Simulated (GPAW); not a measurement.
Here is a GPAW 26.7.0 calculation.

The input run.py:

```python
from ase import Atoms
from ase.eos import EquationOfState
from ase.io import Trajectory
from ase.units import GPa
from gpaw import GPAW, PW

atoms = Atoms(['Rh', 'Rh', 'Rh', 'Ti'],
              cell=[[3.822, 0.0, 0.0],
                    [0.0, 3.822, 0.0],
                    [0.0, 0.0, 3.822]],
              scaled_positions=[[0.5, 0.5, 0.0],
                                [0.5, 0.0, 0.5],
                                [0.0, 0.5, 0.5],
                                [0.0, 0.0, 0.0]],
              pbc=True)

traj = Trajectory('eos.traj', 'w')
volumes, energies = [], []
for x in [0.94, 0.96, 0.98, 1.0, 1.02, 1.04, 1.06]:
    a = atoms.copy()
    a.set_cell(atoms.cell * x**(1 / 3), scale_atoms=True)
    calc = GPAW(mode=PW(600),
                xc='LDA',
                kpts={'size': (7, 7, 7), 'gamma': True},
                occupations={'name': 'fermi-dirac', 'width': 0.05},
                nbands=50,
                convergence={'density': 1e-05, 'energy': 1e-05},
                maxiter=150,
                txt=f'eos-{x:.2f}.txt')
    a.calc = calc
    energies.append(a.get_potential_energy(force_consistent=True))
    volumes.append(a.get_volume())
    p = -a.get_stress()[:3].mean() / GPa
    calc.write(f'eos-{x:.2f}.gpw')
    traj.write(a)
    print(f'{x:.2f} {volumes[-1]:10.4f} A^3 {energies[-1]:14.6f} eV {p:9.3f} GPa', flush=True)

v0, e0, B = EquationOfState(volumes, energies, eos='birchmurnaghan').fit()
print(f'V0 = {v0:.4f} A^3, E0 = {e0:.6f} eV, B0 = {B / GPa:.2f} GPa')
```

Potentials or basis: the program's PAW data sets (release 1.2.1) made for this functional, pw.

Command:

```sh
$ OMP_NUM_THREADS=1 python run.py
```

Task: Predict the pressure derivative of the bulk modulus.

Result: 4.9.

Task: Predict the equilibrium volume.

Result: 13.48 Å³/atom.

Task: Estimate the bulk modulus.

Result: 275 GPa.

Energy against volume, from the lowest point:
```csv
volume (Å³/atom),energy (meV/atom)
13.120,8.24
13.399,0.00
13.678,2.06
13.958,13.18
14.237,32.39
14.516,58.73
14.795,91.36
```

LDA usually gives volumes a few per cent too small. Zero-point motion and thermal expansion aren't in these numbers.

Time and hardware: the LDA equation of state behind this (4 atoms in its input) took 5.7 min of wall time on one thread of Arm Neoverse V1. The host was shared with other jobs.
